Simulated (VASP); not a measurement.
# Cu2O in VASP: how settings move the PBE single point

Aim: see what changed inputs do to the PBE single point of Cu2O built on the database structure prototype, under -3.0 % equal strain in all directions.

Program: VASP 6.6.1. PAW datasets, plane waves. Spin-unpolarised throughout; all numbers are computed.

### 1 The cell

The cell comes from an earlier relaxation with r2SCAN in another program.

It is cubic, Pn-3m (No. 224); conventional cell a = 4.119 Å, 11.64 Å³ an atom. Near Cu stand 2 O at 1.78 Å; near O stand 4 Cu at 1.78 Å.

As a file:

```xyz
6
Lattice="4.1187 0.0000 0.0000 0.0000 4.1187 0.0000 0.0000 0.0000 4.1187" Properties=species:S:1:pos:R:3 pbc="T T T"
Cu    1.0297    1.0297    3.0890
Cu    3.0890    1.0297    1.0297
Cu    1.0297    3.0890    1.0297
Cu    3.0890    3.0890    3.0890
O     2.0593    2.0593    2.0593
O     0.0000    0.0000    0.0000
```

### 2 The reference run

The input, INCAR:

```
ENCUT = 520.000000
SIGMA = 0.020000
EDIFF = 1.00e-07
GGA = PE
PREC = Accurate
IBRION = -1
ISIF = 2
ISMEAR = -1
NBANDS = 37
NELM = 120
NSW = 0
LASPH = .TRUE.
LCHARG = .FALSE.
LWAVE = .FALSE.
LREAL = .FALSE.
```

The input, KPOINTS:

```
KPOINTS created by Atomic Simulation Environment
0
Gamma
6 6 6
0 0 0
```

The input, POSCAR:

```
Cu O
 1.0000000000000000
     4.1186978891999999    0.0000000000000000    0.0000000000000000
     0.0000000000000000    4.1186978891999999    0.0000000000000000
     0.0000000000000000    0.0000000000000000    4.1186978891999999
 Cu  O
   4   2
Cartesian
  1.0296744723000000  1.0296744723000000  3.0890234169000004
  3.0890234169000004  1.0296744723000000  1.0296744723000000
  1.0296744723000000  3.0890234169000004  1.0296744723000000
  3.0890234169000004  3.0890234169000004  3.0890234169000004
  2.0593489446000000  2.0593489446000000  2.0593489446000000
  0.0000000000000000  0.0000000000000000  0.0000000000000000
```

A file KPOINTS_OPT adds named points for the levels; it doesn't enter the self-consistent loop.

Potentials: the recommended PBE PAW datasets, 56 valence electrons.

The run is started by

```bash
mpirun -np 1 vasp_std
```

### 3 Try 1

INCAR: that of step 2 with these lines changed.

```diff
@@ -9,3 +9,2 @@
 NBANDS = 37
-NELM = 120
 NSW = 0
@@ -15 +14,3 @@
 LREAL = .FALSE.
+LMAXMIX = 6
+NELM = 84
```

The input, KPOINTS:

```
KPOINTS created by Atomic Simulation Environment
0
Monkhorst-Pack
6 6 6
0 0 0
```

POSCAR is that of step 2.

### 4 Try 2

INCAR: that of step 2 with these lines changed.

```diff
@@ -9,3 +9,2 @@
 NBANDS = 37
-NELM = 120
 NSW = 0
@@ -15 +14,3 @@
 LREAL = .FALSE.
+IVDW = 10
+NELM = 72
```

KPOINTS is that of step 2.

POSCAR is that of step 2.

### 5 Try 3

INCAR: that of step 2 with these lines changed.

```diff
@@ -2,3 +2,2 @@
 SIGMA = 0.020000
-EDIFF = 1.00e-07
 GGA = PE
@@ -15 +14,2 @@
 LREAL = .FALSE.
+EDIFF = 0.001
```

KPOINTS is that of step 2.

POSCAR is that of step 2.

### 6 Try 4

INCAR: that of step 2 with these lines changed.

```diff
@@ -9,3 +9,2 @@
 NBANDS = 37
-NELM = 120
 NSW = 0
@@ -15 +14,3 @@
 LREAL = .FALSE.
+NELM = 79
+ICHARG = 11
```

KPOINTS is that of step 2.

POSCAR is that of step 2.

Before running it: what results should come out? Wanted: for each run, changed; ending; energy change; pressure; electronic steps; usable.

As calculated:

| run | changed | ending | energy change (meV/atom) | pressure (GPa) | gap on the mesh (eV; negative: overlap) | electronic steps | time | usable |
| --- | --- | --- | --- | --- | --- | --- | --- | --- |
| ref. | – | converged | 0 | 20.6 | 0.79 | 16 | 56 s | yes |
| 1 | LMAXMIX = 6, NELM = 84, shifted mesh | converged | -1.0 | 20.5 | 1.04 | 16 | 31 s | yes |
| 2 | IVDW = 10, NELM = 72 | converged | – | 20.0 | 0.79 | 16 | 57 s | yes |
| 3 | EDIFF = 0.001 | converged | 0.0 | 22.3 | 0.79 | 11 | 42 s | no |
| 4 | ICHARG = 11 | refused | – | – | – | – | 1.2 s | no |

**Reading.** Of 4 altered inputs, 1 gave no result, 1 ended normally on a faulty or unsound input, 2 gave usable results. «LMAXMIX = 6, NELM = 84, shifted mesh» moves the energy by -1.0 meV/atom.

Cost: 4 of the runs behind this (VASP; inputs of 6 atoms) needed 31 to 57 s of wall time each, on one MPI rank of Intel Xeon Platinum 8488C. Among them: PBE single point, 56 s. The hosts were shared with other jobs.
